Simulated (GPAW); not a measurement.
The system is BaFeO3.

```xyz
5
Lattice="4.0200 0.0000 0.0000 0.0000 4.0200 0.0000 0.0000 0.0000 4.0200" Properties=species:S:1:pos:R:3 pbc="T T T"
Ba    0.0000    0.0000    0.0000
Fe    2.0100    2.0100    2.0100
O     2.0100    0.0000    2.0100
O     0.0000    2.0100    2.0100
O     2.0100    2.0100    0.0000
```

Base run:

* Program: GPAW 26.7.0
* Functional: PBEsol
* Potentials or basis: PAW data sets generated in the run's folder for this functional
* Cutoff: 800 eV
* Basis: pw
* k mesh: 7 × 7 × 7
* Occupations: fermi-dirac, width 0.05 eV
* Spin: collinear spin, ferromagnetic start
* Starting moments: [0.0, 3.0, 0.0, 0.0, 0.0] μB

Its results: pressure -10.5 GPa; net moment 3.86 μB per cell; site moments Ba +0.01; Fe +3.13; O +0.13 μB.

The run is repeated on the same cell with these changes: k mesh from 7 × 7 × 7 to 6 × 6 × 6; hubbard terms from none to Fe d U = 6 eV. What comes out?

Pressure -2.9 GPa; net moment 4.30 μB per cell; site moments Ba -0.00; Fe +4.14; O +0.02 μB.

Several settings changed at once, so the effect can't be laid on one alone.

Caveats: a cell with one magnetic atom can't hold antiferromagnetic order, which such compounds often take.

Not every run made on this cell is shown here.

Wall times with 5 atoms in the input: PBEsol single point, 94 s on one thread of Arm Neoverse V2; PBEsol+U band structure, 3.8 min on one thread of Intel Xeon 6975P-C (Granite Rapids). This isn't a like-for-like benchmark. The hosts were shared with other jobs.
